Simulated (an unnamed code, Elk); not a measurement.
# Si (Fd-3m): two all-electron programs compared

```yaml
crystal:
  lattice:
    - [0.00000, 2.71356, 2.71356]
    - [2.71356, 0.00000, 2.71356]
    - [2.71356, 2.71356, 0.00000]
  atoms:
    - { symbol: Si, position: [0.25000, 0.25000, 0.25000] }
    - { symbol: Si, position: [0.00000, 0.00000, 0.00000] }
```

Cell and positions are as listed in the database, not relaxed. Both programs use LDA, scalar-relativistic bands, a 8×8×8 mesh for the density and a 16×16×16 mesh for the levels. Elk 11.2.3 with local patches: APW+lo, RKmax 7.5, extra and conduction local orbitals on the fine mesh. The unnamed code: LAPW with a basis error target of 1 meV/atom.

Task: Elk gives a gap of 0.477 eV and a least direct gap of 2.530 eV on the mesh. What does the unnamed code give?

Result: 0.474 and 2.528 eV: differences of -3 and -2 meV.

Task: How do the interband spectra along x compare, as means of ε₂ over windows of 3 eV (independent particles; Gaussian lines of σ = 0.15 eV in the unnamed code, Lorentzian lines of half width 0.11 eV in Elk)?

Result: 

| window (eV) | Elk | unnamed code | unnamed code/Elk |
| --- | --- | --- | --- |
| 3 to 6 | 19.94 | 21.22 | 1.06 |
| 6 to 9 | 2.77 | 2.60 | 0.94 |
| 9 to 12 | 0.76 | 0.70 | 0.93 |
| 12 to 15 | 0.31 | 0.29 | 0.92 |
| 15 to 18 | 0.13 | 0.12 | 0.88 |

Lorentzian tails move some weight between windows, most of all next to a gap or a strong peak.

Task: How do the band masses at Γ compare (mₑ, negative for holes; Cartesian directions; Elk from fits to levels on short lines; the unnamed code from band slopes)?

Result: 

```tsv
side	direction	branch from the edge	Elk	unnamed code
valence	100	3	-0.162	-0.162
valence	100	2	-0.263	-0.263
valence	100	1	-0.263	-0.263
valence	110	3	-0.104	-0.104
valence	110	2	-0.263	-0.263
valence	111	3	-0.0932	-0.0931
```

Further branches (3) aren't compared: Elk's levels there step or bend so that two fits differ by over 2.5 %, or its lines don't pass them; those are likely the poorer matches.

Known limits: semilocal gaps are low, and what follows the gap (onsets, screening, light masses) shifts with it; an audit marked the listed cell as up to 0.3 per cent off later refinements; without spin-orbit coupling, bands that meet at the valence top are not the light and heavy holes of experiment.

Time and hardware (inputs of 2 atoms): wall time on one thread of Arm Neoverse V1 or Intel Xeon 6975P-C (Granite Rapids) for LDA band structure in the unnamed code, 17 s. The hosts were shared, and the unnamed code was a development build.
